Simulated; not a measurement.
**TiNb under changes of volume**

One of the cells (17.673 Å³/atom); the others are scaled copies at fixed shape and fractional positions:

```xyz
2
Lattice="1.6410 -2.3180 0.0000 1.6410 2.3180 0.0000 0.0000 0.0000 4.6459" Properties=species:S:1:pos:R:3 pbc="T T T"
Nb    0.0000    0.0000    0.0000
Ti    1.6410    0.0000    2.3230
```

The cell comes from a database or a generator and needn't be the stable form of this composition.

```yaml
Program: an electronic-structure code
Functional: PBEsol
Potentials_or_basis: all-electron LAPW, scalar-relativistic
Cutoff: 245 eV (chosen from the basis error)
Basis_error_allowed: 0.0005 eV/atom
k_mesh: 10 × 10 × 6
Occupations: fermi-dirac, width 0.05 eV
Spin: no spin polarisation
```

| volume (Å³/atom) | energy over the lowest point (meV/atom) | pressure (GPa) |
| --- | --- | --- |
| 16.612 | 2.32 | 2.8 |
| 16.966 | 0.00 | -0.4 |
| 17.319 | 4.26 | -3.2 |
| 17.673 | 14.52 | -5.8 |
| 18.026 | 30.28 | -8.2 |
| 18.380 | 51.05 | -10.4 |
| 18.733 | ? | ? |

Q: What does the run at 18.733 Å³/atom give?

A: Energy over the lowest point 76.37 meV/atom; pressure -12.4 GPa.

Worked out: A Birch-Murnaghan fit of order 3 (a polynomial in V^(-2/3)) to the other rows has its minimum at 16.91 Å³/atom with B0 = V·E''(V) = 145 GPa and B' = 3.4 at fixed shape and positions, which overstates the stiffness. It gives 76.35 meV/atom at 18.733 Å³/atom, against the run's 76.37, and -dE/dV = -12.5 GPa, against -12.4.

Energies are extrapolated to zero smearing.

Cost: 7 timed runs behind this (PBEsol single point; inputs of 2 atoms) took 35 to 39 s of wall time each (median 37 s), on one thread of Arm Neoverse V1. Launch command: `dft run input.yaml --threads 1 --pin off --max-ram 3072MiB --backend cpu --events-out ev --progress --plain --runs-dir out`. The hosts were shared, so the times are rough. The program was a development build.
